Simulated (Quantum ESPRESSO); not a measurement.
# MnHg (P1) in Quantum ESPRESSO: real-space fields with PBEsol+U

Aim: the real-space fields of MnHg with PBEsol+U.

Program: Quantum ESPRESSO 7.5. These are calculated values, not measurements. Logs are shortened: lines on timing, memory, paths and dates and some standing lists are left out, and cuts for length are marked.

## 1. The crystal as given

The typed cell holds 4 atoms: a = 3.313 Å, b = 4.650 Å, c = 4.650 Å, α = 90.00°, β = 90.00°, γ = 90.00°.

## 2. Real-space fields, PBEsol+U, collinear spin, ferromagnetic start

Input file pw.in:

```
&CONTROL
  calculation = 'scf'
  prefix = 'pwscf'
  outdir = './tmp'
  pseudo_dir = './pseudo'
  tprnfor = .true.
  tstress = .true.
  disk_io = 'low'
/
&SYSTEM
  ibrav = 0
  nat = 4
  ntyp = 2
  ecutwfc = 65
  ecutrho = 780
  nbnd = 50
  input_dft = 'pbesol'
  occupations = 'smearing'
  smearing = 'mv'
  degauss = 0.00367493
  nspin = 2
  starting_magnetization(1) = 0.2667
  starting_magnetization(2) = 0
  nosym = .true.
  tot_charge = -0.5
/
&ELECTRONS
  conv_thr = 8d-10
  electron_maxstep = 120
  mixing_beta = 0.3
/
ATOMIC_SPECIES
Mn    54.9380 mn_pbe_v1.5.uspp.F.UPF
Hg   200.5920 Hg_ONCV_PBE-1.0.oncvpsp.upf
CELL_PARAMETERS angstrom
   0.0000000000    0.0000000000   -3.3130000000
   3.2880000000    3.2880000000    0.0000000000
   3.2880000000   -3.2880000000    0.0000000000
ATOMIC_POSITIONS crystal
Mn     0.4893832200    0.5001777600    0.9972092300
Mn     0.5318503300    0.9994667300    0.5083723200
Hg     0.9893832200    0.0001777600    0.9972092300
Hg     0.9893832200    0.5001777600    0.4972092300
K_POINTS automatic
4 3 3 1 1 1
HUBBARD {ortho-atomic}
U Mn-3d 6.0
```

Input file pp_density.in:

```
&INPUTPP
  prefix = 'pwscf'
  outdir = './tmp'
  filplot = 'density.dat'
  plot_num = 0
/
&PLOT
  nfile = 1
  filepp(1) = 'density.dat'
  iflag = 3
  output_format = 6
  fileout = 'density.cube'
/
```

Input file pp_potential.in:

```
&INPUTPP
  prefix = 'pwscf'
  outdir = './tmp'
  filplot = 'potential.dat'
  plot_num = 11
/
&PLOT
  nfile = 1
  filepp(1) = 'potential.dat'
  iflag = 3
  output_format = 6
  fileout = 'potential.cube'
/
```

Input file pp_spin.in:

```
&INPUTPP
  prefix = 'pwscf'
  outdir = './tmp'
  filplot = 'spin.dat'
  plot_num = 6
/
&PLOT
  nfile = 1
  filepp(1) = 'spin.dat'
  iflag = 3
  output_format = 6
  fileout = 'spin.cube'
/
```

Potentials or basis: SSSP 1.3 efficiency PBE.

Run with:

```bash
> OMP_NUM_THREADS=1 pw.x -in pw.in > pw.out
> OMP_NUM_THREADS=1 pp.x -in pp_density.in > pp_density.out
> OMP_NUM_THREADS=1 pp.x -in pp_potential.in > pp_potential.out
> OMP_NUM_THREADS=1 pp.x -in pp_spin.in > pp_spin.out
```

pw.out:

```text
This program is part of the open-source Quantum ESPRESSO suite
     for quantum simulation of materials; please cite
         "P. Giannozzi et al., J. Phys.:Condens. Matter 21 395502 (2009);
         "P. Giannozzi et al., J. Phys.:Condens. Matter 29 465901 (2017);
         "P. Giannozzi et al., J. Chem. Phys. 152 154105 (2020);
     in publications or presentations arising from this work. More details at

     IMPORTANT: XC functional enforced from input :
     Exchange-correlation= PBESOL
                           (   1   4  10   8   0   0   0)
     Any further DFT definition will be discarded
     Please, verify this is what you really want

     G-vector sticks info
     --------------------
     sticks:   dense  smooth     PW     G-vecs:    dense   smooth      PW
     Sum        3397    1141    329               177815    34221    5377

     Using Slab Decomposition

     bravais-lattice index     =            0
     lattice parameter (alat)  =       6.2607  a.u.
     unit-cell volume          =     483.4056 (a.u.)^3
     number of atoms/cell      =            4
     number of atomic types    =            2
     number of electrons       =        70.50
     number of Kohn-Sham states=           50
     kinetic-energy cutoff     =      65.0000  Ry
     charge density cutoff     =     780.0000  Ry
     scf convergence threshold =      8.0E-10
     mixing beta               =       0.3000
     number of iterations used =            8  plain     mixing
     Exchange-correlation= PBESOL
                           (   1   4  10   8   0   0   0)
     Hubbard projectors: ortho-atomic
     Hubbard parameters of DFT+U (Dudarev formulation) in eV:
     U(Mn-3d) =  6.0000

     Internal variables: lda_plus_u =T, lda_plus_u_kind = 0

     Internal variables: orbital_resolved =F, hub_pot_fix =F, apply_U = F

     celldm(1)=   6.260663  celldm(2)=   0.000000  celldm(3)=   0.000000
     celldm(4)=   0.000000  celldm(5)=   0.000000  celldm(6)=   0.000000

     crystal axes: (cart. coord. in units of alat)
               a(1) = (   0.000000   0.000000  -1.000000 )
               a(2) = (   0.992454   0.992454   0.000000 )
               a(3) = (   0.992454  -0.992454   0.000000 )

     reciprocal axes: (cart. coord. in units 2 pi/alat)
               b(1) = (  0.000000  0.000000 -1.000000 )
               b(2) = (  0.503802  0.503802  0.000000 )
               b(3) = (  0.503802 -0.503802  0.000000 )

     PseudoPot. # 1 for Mn read from file:
     mn_pbe_v1.5.uspp.F.UPF
     Pseudo is Ultrasoft + core correction, Zval = 15.0
     Generated by new atomic code, or converted to UPF format
     Using radial grid of  859 points,  6 beta functions with:
                l(1) =   0
                l(2) =   0
                l(3) =   1
                l(4) =   1
                l(5) =   2
                l(6) =   2
     Q(r) pseudized with  8 coefficients,  rinner =    0.950   0.950   0.950
                                                       0.950   0.950

     PseudoPot. # 2 for Hg read from file:
     Hg_ONCV_PBE-1.0.oncvpsp.upf
     Pseudo is Norm-conserving, Zval = 20.0
     Generated using ONCVPSP code by D. R. Hamann
     Using radial grid of 1262 points,  8 beta functions with:
                l(1) =   0
                l(2) =   0
                l(3) =   1
                l(4) =   1
                l(5) =   2
                l(6) =   2
                l(7) =   3
                l(8) =   3

     atomic species   valence    mass     pseudopotential
     Mn               15.00    54.93800     Mn( 1.00)
     Hg               20.00   200.59200     Hg( 1.00)

     Starting magnetic structure
     atomic species   magnetization
     Mn              0.267
     Hg              0.000

     No symmetry found

   Cartesian axes

     site n.     atom                  positions (alat units)
         1        Mn     tau(   1) = (   1.4860877  -0.4932809  -0.4893832  )
         2        Mn     tau(   2) = (   1.4964609   0.4873886  -0.5318503  )
         3        Hg     tau(   3) = (   0.9898607  -0.9895078  -0.9893832  )
         4        Hg     tau(   4) = (   0.9898607   0.0029461  -0.9893832  )

     number of k points=    18  Marzari-Vanderbilt smearing, width (Ry)=  0.0037
                       cart. coord. in units 2pi/alat
        k(    1) = (   0.1679339   0.0000000  -0.1250000), wk =   0.0555556
        k(    2) = (  -0.1679339   0.3358678  -0.1250000), wk =   0.0555556
        k(    3) = (  -0.0000000   0.1679339  -0.1250000), wk =   0.0555556
        k(    4) = (  -0.1679339  -0.3358678  -0.1250000), wk =   0.0555556
        k(    5) = (  -0.5038017   0.0000000  -0.1250000), wk =   0.0555556
        k(    6) = (  -0.3358678  -0.1679339  -0.1250000), wk =   0.0555556
[... 10 lines left out ...]
        k(   17) = (  -0.3358678   0.1679339  -0.3750000), wk =   0.0555556
        k(   18) = (  -0.1679339  -0.0000000  -0.3750000), wk =   0.0555556

     Dense  grid:   177815 G-vectors     FFT dimensions: (  60,  80,  80)

     Smooth grid:    34221 G-vectors     FFT dimensions: (  36,  45,  45)

     Check: negative core charge=   -0.000012
     Generating pointlists ...
     new r_m :   0.3402 (alat units)  2.1297 (a.u.) for type    1
     new r_m :   0.3402 (alat units)  2.1297 (a.u.) for type    2

     Initial potential from superposition of free atoms

     starting charge      68.9997, renormalised to      70.5000

     STARTING HUBBARD OCCUPATIONS:

     =================== HUBBARD OCCUPATIONS ===================
     ------------------------ ATOM    1 ------------------------
     Tr[ns(  1)] (up, down, total) =   5.00000  0.00000  5.00000
     Atomic magnetic moment for atom   1 =   5.00000
     SPIN  1
     eigenvalues:
       1.000  1.000  1.000  1.000  1.000
     eigenvectors (columns):
       1.000  0.000  0.000  0.000  0.000
       0.000  1.000  0.000  0.000  0.000
       0.000  0.000  1.000  0.000  0.000
       0.000  0.000  0.000  1.000  0.000
       0.000  0.000  0.000  0.000  1.000
     occupation matrix ns (before diag.):
       1.000  0.000  0.000  0.000  0.000
       0.000  1.000  0.000  0.000  0.000
       0.000  0.000  1.000  0.000  0.000
       0.000  0.000  0.000  1.000  0.000
       0.000  0.000  0.000  0.000  1.000
     SPIN  2
     eigenvalues:
[... 31 lines left out ...]
     SPIN  2
     eigenvalues:
       0.000  0.000  0.000  0.000  0.000
     eigenvectors (columns):
       1.000  0.000  0.000  0.000  0.000
       0.000  1.000  0.000  0.000  0.000
       0.000  0.000  1.000  0.000  0.000
       0.000  0.000  0.000  1.000  0.000
       0.000  0.000  0.000  0.000  1.000
     occupation matrix ns (before diag.):
       0.000  0.000  0.000  0.000  0.000
       0.000  0.000  0.000  0.000  0.000
       0.000  0.000  0.000  0.000  0.000
       0.000  0.000  0.000  0.000  0.000
       0.000  0.000  0.000  0.000  0.000

     Number of occupied Hubbard levels =   10.0000

     Atomic wfc used for Hubbard projectors are orthogonalized

     Starting wfcs are   46 randomized atomic wfcs +    4 random wfcs

     Self-consistent Calculation

     iteration #  1     ecut=    65.00 Ry     beta= 0.30
     Davidson diagonalization with overlap
     ethr =  1.00E-02,  avg # of iterations =  5.4

     =================== HUBBARD OCCUPATIONS ===================
     ------------------------ ATOM    1 ------------------------
     Tr[ns(  1)] (up, down, total) =   4.90596  0.35072  5.25669
     Atomic magnetic moment for atom   1 =   4.55524
     SPIN  1
     eigenvalues:
       0.978  0.978  0.979  0.985  0.986
     eigenvectors (columns):
       0.003 -0.001  0.003 -0.004  1.000
       0.855  0.518  0.018 -0.001 -0.002
      -0.518  0.855 -0.009 -0.003  0.002
       0.001 -0.003 -0.001 -1.000 -0.004
      -0.020 -0.002  1.000 -0.001 -0.003
     occupation matrix ns (before diag.):
       0.986 -0.000  0.000 -0.000 -0.000
      -0.000  0.978  0.000  0.000  0.000
       0.000  0.000  0.978  0.000 -0.000
[... 201 lines left out ...]
     iteration # 14     ecut=    65.00 Ry     beta= 0.30
     Davidson diagonalization with overlap
     ethr =  2.21E-12,  avg # of iterations =  2.0

     negative rho (up, down):  0.000E+00 4.333E-04

     Magnetic moment per site  (integrated on atomic sphere of radius R)
     atom   1 (R=0.340)  charge= 13.4578  magn=  4.4305
     atom   2 (R=0.340)  charge= 13.4672  magn=  4.4264
     atom   3 (R=0.340)  charge= 17.8805  magn= -0.0260
     atom   4 (R=0.340)  charge= 17.8797  magn= -0.0263

     End of self-consistent calculation

     =================== HUBBARD OCCUPATIONS ===================
     ------------------------ ATOM    1 ------------------------
     Tr[ns(  1)] (up, down, total) =   4.95915  0.37930  5.33845
     Atomic magnetic moment for atom   1 =   4.57985
     SPIN  1
     eigenvalues:
       0.990  0.990  0.991  0.993  0.994
     eigenvectors (columns):
       0.003  0.000  0.002 -0.001  1.000
       0.722 -0.691 -0.010 -0.006 -0.002
      -0.691 -0.722  0.008 -0.007  0.002
       0.000  0.009  0.000 -1.000 -0.001
      -0.013  0.001 -1.000 -0.000  0.002
     occupation matrix ns (before diag.):
       0.994 -0.000  0.000 -0.000  0.000
      -0.000  0.990  0.000  0.000  0.000
       0.000  0.000  0.990  0.000 -0.000
      -0.000  0.000  0.000  0.993  0.000
       0.000  0.000 -0.000  0.000  0.991
     SPIN  2
     eigenvalues:
[... 31 lines left out ...]
     SPIN  2
     eigenvalues:
       0.026  0.030  0.107  0.107  0.113
     eigenvectors (columns):
      -1.000 -0.000  0.001  0.000 -0.000
       0.000  0.001  0.719 -0.656 -0.228
      -0.001  0.001 -0.625 -0.755  0.200
      -0.000  1.000 -0.000  0.001  0.000
      -0.000 -0.000  0.303  0.002  0.953
     occupation matrix ns (before diag.):
       0.026  0.000 -0.000 -0.000 -0.000
       0.000  0.107 -0.000 -0.000 -0.001
      -0.000 -0.000  0.107 -0.000  0.001
      -0.000 -0.000 -0.000  0.030  0.000
      -0.000 -0.001  0.001  0.000  0.113

     Number of occupied Hubbard levels =   10.6801

 ------ SPIN UP ------------

          k = 0.1679 0.0000-0.1250 (  4266 PWs)   bands (ev):

   -98.9467 -98.9427 -65.7821 -65.7725 -47.1988 -47.1951 -47.1873 -47.1839
   -47.1816 -47.1781 -34.5408 -34.5374 -34.5325 -34.5256 -34.5253 -34.5217
     7.1174   8.0035   8.0097   8.0480   8.1208   8.5497   8.5830   8.9998
     9.1369   9.3948   9.7480  10.2420  10.2612  10.3394  10.3893  10.4883
    10.5949  10.7539  10.8481  10.9627  11.1747  13.5212  14.3869  18.8634
    18.9068  19.9626  20.7010  22.3374  25.1570  25.3492  26.6798  28.3689
    28.6896  28.8618
[... 163 lines left out ...]
   -98.9458 -98.9425 -65.7815 -65.7718 -47.1998 -47.1958 -47.1917 -47.1882
   -47.1869 -47.1833 -34.5438 -34.5400 -34.5371 -34.5362 -34.5246 -34.5211
     8.0438   8.2318   8.3793   8.4256   8.5079   8.7988   8.8823   8.9649
     9.3206   9.4143   9.5946   9.7525  10.0138  10.2013  10.3361  10.3679
    10.3985  10.6345  10.7309  10.9525  11.0178  14.6401  15.5575  16.9086
    19.1760  20.7266  21.2263  21.2689  22.0190  24.9408  25.0550  25.1180
    25.1729  27.5004

 ------ SPIN DOWN ----------

          k = 0.1679 0.0000-0.1250 (  4266 PWs)   bands (ev):

   -98.9368 -98.9329 -60.8067 -60.8015 -47.1701 -47.1660 -47.1591 -47.1555
   -47.1529 -47.1493 -29.6825 -29.6765 -29.6666 -29.6609 -29.6604 -29.6558
     7.4647   8.4755   8.5824   8.7161   8.8743   9.1180   9.2548   9.5021
     9.5847   9.6359   9.8472  12.3925  14.2565  17.0936  18.1572  18.6080
    19.2864  19.4585  19.5049  19.7786  19.9529  20.1053  21.0103  21.0759
    21.6154  21.6750  22.6760  23.2401  25.7798  26.5817  27.9741  29.1768
    29.4064  29.7965
[... 163 lines left out ...]
   -98.9365 -98.9333 -60.8057 -60.8008 -47.1685 -47.1648 -47.1614 -47.1579
   -47.1574 -47.1541 -29.6814 -29.6761 -29.6751 -29.6706 -29.6652 -29.6597
     8.3932   8.5535   8.7018   8.7971   8.8100   9.0515   9.3336   9.6233
     9.8086  10.0956  10.3092  13.6171  14.3814  15.6102  16.9879  18.4870
    19.0979  19.2448  19.5785  19.9806  20.0617  20.2940  20.5946  20.9002
    21.1739  22.5606  22.9683  23.1946  23.5315  25.8300  26.0386  26.2903
    26.4721  28.3875

     the Fermi energy is    17.1205 ev

!    total energy              =   -1040.72148906 Ry
     estimated scf accuracy    <          7.9E-11 Ry
     smearing contrib. (-TS)   =      -0.00006000 Ry
     internal energy E=F+TS    =   -1040.72142906 Ry

     The total energy is F=E-TS. E is the sum of the following terms:
     one-electron contribution =    -466.78497974 Ry
     hartree contribution      =     257.15810131 Ry
     xc contribution           =    -107.83210781 Ry
     ewald contribution        =    -723.43218539 Ry
     Hubbard energy            =       0.16974258 Ry

     total magnetization       =     9.06 Bohr mag/cell
     absolute magnetization    =     9.58 Bohr mag/cell

     convergence has been achieved in  14 iterations

     negative rho (up, down):  0.000E+00 4.333E-04

     Forces acting on atoms (cartesian axes, Ry/au):

     atom    1 type  1   force =     0.00162657   -0.00185053   -0.00130261
     atom    2 type  1   force =    -0.00767730    0.00871620    0.02518458
     atom    3 type  2   force =     0.00854948   -0.00829607   -0.01208206
     atom    4 type  2   force =    -0.00249875    0.00143041   -0.01179991

     Total force =     0.034819     Total SCF correction =     0.000029

     Computing stress (Cartesian axis) and pressure

     negative rho (up, down):  0.000E+00 4.333E-04
          total   stress  (Ry/bohr**3)                   (kbar)     P=      330.50
   0.00219740  -0.00000334  -0.00001195          323.25       -0.49       -1.76
  -0.00000334   0.00219688   0.00001356           -0.49      323.17        1.99
  -0.00001195   0.00001356   0.00234575           -1.76        1.99      345.07

=------------------------------------------------------------------------------=
   JOB DONE.
=------------------------------------------------------------------------------=
```

Wall time 3.4 min (1 thread of Intel Xeon Platinum 8488C (Sapphire Rapids), shared host); peak memory 0.85 GiB.

What came out:

```yaml
Free_energy: -14159.7372 eV
Pressure: 33.0 GPa
Largest_force: 0.713 eV/Å
Band_gap_on_the_k_mesh: none (metal or under the smearing width)
Net_moment: 9.06 μB per cell
Absolute_moment: 9.58 μB per cell
Site_moments: Mn +4.43; Hg -0.03 μB
Valence_electrons_inside_the_program's_atomic_spheres: Mn 13.46, 13.47; Hg 17.88
```

Forces in eV/Å, atoms in the order of the input:
```
Mn   0.042 -0.048 -0.033
Mn  -0.197  0.224  0.648
Hg   0.220 -0.213 -0.311
Hg  -0.064  0.037 -0.303
```

Eigenvalues of the final occupation matrices:
```tsv
site	spin	trace	eigenvalues
Mn 1 3d	1	4.96	0.99 0.99 0.99 0.99 0.99
Mn 1 3d	2	0.38	0.03 0.03 0.11 0.11 0.11
Mn 2 3d	1	4.96	0.99 0.99 0.99 0.99 0.99
Mn 2 3d	2	0.38	0.03 0.03 0.11 0.11 0.11
```

Caveat: the k mesh is coarse (spacing up to 0.47 Å⁻¹), so the values aren't converged; the cell carries a net charge on a neutralising background, which shifts energy and pressure; the potentials were made for another functional, which shifts forces and pressure; the pressure on the cell as given is tens of GPa; the U is typed as a test and isn't derived for this compound. The state reached can hang on the start; a lower one may exist.
